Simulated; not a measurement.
# A run on Hf$_{2}$Si that went wrong

Intended: Hf$_{2}$Si, r2SCAN, plane waves and PAW. The input:

```yaml
crystal:
  lattice:
    - [-3.275352224, 3.275352224, 2.582823393]
    - [3.275352224, -3.275352224, 2.582823393]
    - [3.275352224, 3.275352224, -2.582823393]
  atoms:
    - { symbol: Hf, position: [0.84351362, 0.65648638, 0.5] }
    - { symbol: Hf, position: [0.34351362, 0.84351362, 0.18702724] }
    - { symbol: Hf, position: [0.15648638, 0.34351362, 0.5] }
    - { symbol: Hf, position: [0.65648638, 0.15648638, 0.81297276] }
    - { symbol: Si, position: [0.75, 0.75, 0.0] }
    - { symbol: Si, position: [0.25, 0.25, 0.0] }
basis:
  ecutwfc: 500
kpoints:
  mp_grid: { grid: [10, 10, 10] }
hamiltonian:
  xc: hse
scf:
  occupations: { method: gaussian, width: 0.1 }
output:
  forces: true
  stress: true
  eigenvalues: true
```

Command:

```bash
dft run input.yaml --threads 1 --pin off --max-ram 2560MiB --backend cpu --events-out ev --progress --plain --runs-dir out
```

Output, shortened:

```text
Error: YAML parse error: error: line 18 column 7: hamiltonian.xc: unknown variant `hse`, expected one of `lda`, `lda-pw`, `pw92`, `pbe`, `pbesol`, `rpbe`, `revpbe`, `blyp`, `pbe0`, `revpbe0`, `b3lyp`, `b3lyp5`, `hse06`, `wpbeh`, `hiss`, `lc_wpbe`, `cam_b3lyp`, `hf`, `r2scan`, `r2scanh`, `r2scan0`, `r2scan50`
  --> <input>:18:7
   |
16 |   mp_grid: { grid: [10, 10, 10] }
17 | hamiltonian:
18 |   xc: hse
   |       ^ hamiltonian.xc: unknown variant `hse`, expected one of `lda`, `lda-pw`, `pw92`, `pbe`, `pbesol`, `rpbe`, `revpbe`, `blyp`, `pbe0`, `revpbe0`, `b3lyp`, `b3lyp5`, `hse06`, `wpbeh`, `hiss`, `lc_wpbe`, `cam_b3lyp`, `hf`, `r2scan`, `r2scanh`, `r2scan0`, `r2scan50`
19 | scf:
20 |   occupations: { method: gaussian, width: 0.1 }
   |
```

**Question.** Which fault does the input hold?
A. No empty bands beside a smearing
B. A functional's name that the program doesn't know
C. No spin polarisation on a magnet
D. A cutoff far under the potentials' need
E. An atom listed twice

**Answer.** B. The name isn't in the program's list. The cure is a listed name.

The change to the input:

```diff
 hamiltonian:
-  xc: hse
+  xc: r2scan
```

The mended run converges, with a pressure of 0.45 GPa, a largest force of 0.012 eV/Å, no gap.

The mended run took 95 s on 1 thread of Oxide Virtual Turin-like Processor (Zen 5) (shared host), peak memory 1.1 GiB.